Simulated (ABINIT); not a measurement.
Runs of ABINIT 10.8.3 (patched build) on TePd. The structure is hexagonal, space group P6_3/mmc (No. 194). The conventional cell has a = 4.152 Å, b = 4.152 Å, c = 5.672 Å, α = 90.00°, β = 90.00°, γ = 120.00°. Te (site symmetry -6m2) has 6 Pd at 2.79 Å as nearest neighbours. Pd (site symmetry -3m) has 6 Te at 2.79 Å and 2 Pd at 2.84 Å as nearest neighbours. 

| task | level | potentials or basis | cell | k mesh | cutoff (eV) | fine-grid cutoff | cell freedom (optcell) | cutoff smearing ecutsm (Ha) | optimiser (ionmov) | force stop (Ha/bohr) | mesh quality | gap on the mesh (eV) | pressure (GPa) |
| --- | --- | --- | --- | --- | --- | --- | --- | --- | --- | --- | --- | --- | --- |
| band structure | LDA-PZ | JTH PAW LDA v2.0 | as given | 7 × 7 × 5 | 626 | 1224.51 eV | - | - | - | - | not flagged | none | -2.4 |
| single point | LDA | JTH PAW LDA v2.0 | as given | 3 × 3 × 2 | 626 | 1224.51 eV | - | - | - | - | coarse | none | (a) |
| band structure | LDA | JTH PAW LDA v2.0 | as given | 7 × 7 × 5 | 626 | 1224.51 eV | - | - | - | - | not flagged | none | -2.5 |
| single point | PBEsol | PseudoDojo NC SR PBEsol v0.4.1 standard | as given | 7 × 7 × 5 | 1116 | - | - | - | - | - | not flagged | none | -0.3 |
| relaxation of cell and atoms | LDA | JTH PAW LDA v2.0 | relaxed | 7 × 7 × 5 | 599 | 1197.3 eV | 2 | 0.5 | 2 | 0.0001 | not flagged | none | 0.0 |
| single point | LDA | JTH PAW LDA v2.0 | as given | 4 × 4 × 3 | 626 | 1224.51 eV | - | - | - | - | coarse | none | -2.4 |
| single point | LDA | JTH PAW LDA v2.0 | as given | 9 × 9 × 6 | 626 | 1224.51 eV | - | - | - | - | not flagged | none | -2.6 |
| single point | LDA | JTH PAW LDA v2.0 | as given | 6 × 6 × 4 | 626 | 1224.51 eV | - | - | - | - | not flagged | none | -2.6 |

Alike in all rows: no spin polarisation; smearing fermi-dirac 0.05 eV.

Problem. Fill in the values left out.

Solution. (a) -2.0.

Caveats: some runs use coarse meshes.

A k mesh can miss the band edges, and the runs leave out spin-orbit coupling on Pd, Te.

A gap of «none» marks a metal or a gap under the smearing width.

Not every run made on this cell is shown here.

Wall-clock times with 4 atoms in the input: LDA single point (4 runs), 37 s to 3.7 min each; PBEsol single point, 5.2 min; LDA band structure, 7.1 min; LDA-PZ band structure, 7.5 min; LDA cell relaxation, 8.2 min. They ran on one thread of various Arm Neoverse and Intel Xeon processors. Launch command: `abinit run.abi > log 2>&1`. This isn't a like-for-like benchmark. The hosts were shared with other jobs, which can slow a run.
